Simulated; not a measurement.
# SiO2: relaxation of cell and atoms with PBE+D3(BJ)-ATM

The system is SiO2.

```xyz
12
Lattice="-5.1085 3.9790 2.4783 5.1085 -3.9790 2.4783 5.1085 3.9790 -2.4783" Properties=species:S:1:pos:R:3 pbc="T T T"
Si    4.0681   -2.8378    2.4783
Si    1.0404    6.8167    0.0000
Si    6.1489    1.1412    0.0000
Si   -1.0404    2.8378    2.4783
O     0.0000    0.0000    4.4891
O     0.0000    3.9790    2.0108
O     7.6628    0.6006   -0.2060
O    -2.5543    3.3784    2.2722
O     4.2980   -1.5167    1.5624
O     5.9190    1.5167    1.5624
O     5.9190    2.4623   -0.9158
O    -0.8105    1.5167    1.5624
```

```json
{"Program": "unnamed code", "Task": "relaxation of cell and atoms", "Functional": "PBE", "Dispersion": "D3(BJ)-ATM", "Potentials or basis": "built-in PAW", "Cutoff": "420 eV (not typed: the program's choice for these potentials)", "k mesh": "6 × 6 × 6", "Occupations": "fermi-dirac, width 0.05 eV", "Spin": "no spin polarisation"}
```

```yaml
Relaxed_volume: 17.78 Å³/atom
Relaxed_cell: a = 7.016 Å, b = 7.016 Å, c = 7.016 Å, α = 88.80°, β = 106.32°, γ = 137.73°
Space_group_after_relaxing_to_0.05_Å: Ima2 (No. 46)
Energy_gained_by_relaxing: 6.5 meV/atom
Ionic_steps: 13
Pressure_after_relaxing: 0.0 GPa
Largest_force_after_relaxing: 0.011 eV/Å
Band_gap_on_the_k_mesh: 5.67 eV, indirect (least direct gap 5.93 eV)
```

Forces in eV/Å, atoms in the order of the input:
```
Si   0.005 -0.010 -0.002
Si  -0.005  0.010 -0.002
Si  -0.005 -0.010 -0.002
Si   0.005  0.010 -0.002
O    0.000  0.000  0.001
O    0.000  0.000  0.001
O    0.000  0.003 -0.001
O    0.000 -0.003 -0.001
O    0.000  0.001  0.002
O    0.000 -0.001  0.002
O    0.000  0.001  0.002
O    0.000 -0.001  0.002
```

The path:
```
step  energy change (eV)  largest force (eV/Å)  volume (Å³)
   1              0.0000                0.3975       201.50
   2             -0.0193                0.2589       203.39
   3             -0.0330                0.1265       206.78
   4             -0.0372                0.0228       208.79
   5             -0.0359                0.0269       209.61
   6             -0.0358                0.0051       209.68
   7             -0.0694                0.0052       209.68
   8             -0.0673                0.0078       212.30
   9             -0.0668                0.0024       212.55
  10             -0.0768                0.0024       212.55
  11             -0.0756                0.0021       213.21
  12             -0.0753                0.0111       213.34
  13             -0.0778                0.0111       213.34
```

Final structure:
```xyz
12
Lattice="-5.0126 4.2064 2.5296 5.0126 -4.2064 2.5296 5.0126 4.2064 -2.5296" Properties=species:S:1:pos:R:3 pbc="T T T"
Si    4.0510   -2.9669    2.5279
Si    0.9616    7.1733   -0.0016
Si    5.9742    1.2395   -0.0016
Si   -0.9616    2.9669    2.5279
O     0.0000    0.0000    4.6803
O     0.0000    4.2064    2.1507
O     7.5189    0.7468   -0.1628
O    -2.5063    3.4596    2.3668
O     4.3471   -1.7191    1.5235
O     5.6781    1.7191    1.5235
O     5.6781    2.4873   -1.0060
O    -0.6655    1.7191    1.5235
```

Levels at points of the mesh, in eV from the valence-band top:
```csv
k point,band 30,band 31,band 32,band 33,band 34,band 35
"(0.00, 0.00, 0.00)",-0.52,-0.41,-0.26,5.67,8.95,9.10
"(0.00, 0.00, -0.50)",-0.51,-0.29,-0.13,6.70,7.25,9.01
"(0.00, -0.50, 0.00)",-0.86,-0.16,-0.16,7.98,7.98,9.02
"(0.00, -0.50, -0.50)",-0.77,-0.47,0.00,7.82,8.42,8.76
"(-0.50, -0.50, -0.50)",-0.47,-0.04,-0.03,7.57,7.62,8.11
```

It took 2.7 min on 4 threads of Arm Neoverse V1, with other jobs on the host, peak memory 0.73 GiB.

Caveat: the plane-wave basis is chosen anew once the cell has moved, so the energies of steps on either side of that aren't comparable; the pressure holds a Pulay correction of +0.4 GPa for the finite cutoff. Zero-point motion and thermal expansion aren't in these numbers.
